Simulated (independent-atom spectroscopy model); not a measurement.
# PbCO₃: X-ray fluorescence

Material: PbCO₃, density 6.604 g/cm³ (from a DFT-relaxed cell). Calculated with the Sherman equation for a thick sample under monochromatic light: primary fluorescence only, ideal detector. Only a fixed set of main lines is modelled (Kα, Kβ; from Sc Lℓ, Lη, Lα, Lβ1-4,6,15, Lγ1-3; from Gd Mα and Mβ, which are rough), and Siegbahn partners within 80 eV are merged at their weighted mean. Lines under 1 keV or 0.3 % are left out.

Input settings:

```yaml
task: "xrf"
elements: ["Pb", "C", "O"]
counts: [1, 1, 3]
density: 6.604   # g/cm^3
photon_energy: 20.216   # keV
incidence_angle: 60   # deg
take_off_angle: 40   # deg
```

Conditions: 20.216 keV photons, incidence 60°, take-off 40° from the surface.

| energy (keV) | assignment | relative intensity | depth (μm) |
| --- | --- | --- | --- |
| 2.347 | Pb Mα1,2 | 2.7 | 1.2 |
| 2.444 | Pb Mβ | 1.7 | 1.3 |
| 9.184 | Pb Lℓ | 4.6 | 5.6 |
| 10.450 | Pb Lα2 | 11.2 | 6.9 |
| 10.551 | Pb Lα1 | 100.0 | 7.1 |
| 11.349 | Pb Lη | 1.9 | 7.9 |
| 12.142 | Pb Lβ6 | 1.8 | 8.8 |
| 12.307 | Pb Lβ4 | 7.5 | 8.9 |
| 12.614 | Pb Lβ1 | 83.2 | 9.2 |
| 12.620 | Pb Lβ2,15 | 28.0 | 9.2 |
| 12.794 | Pb Lβ3 | 8.6 | 9.4 |
| 14.765 | Pb Lγ1 | 12.9 | 7.0 |
| 15.097 | Pb Lγ2 | 1.6 | 7.3 |
| 15.216 | Pb Lγ3 | 1.5 | 5.9 |

The depth is the 1/e sampling depth of each line in this geometry.

No peak is listed for C, O: its lines are not excited, lie outside the range or fall under the cut.
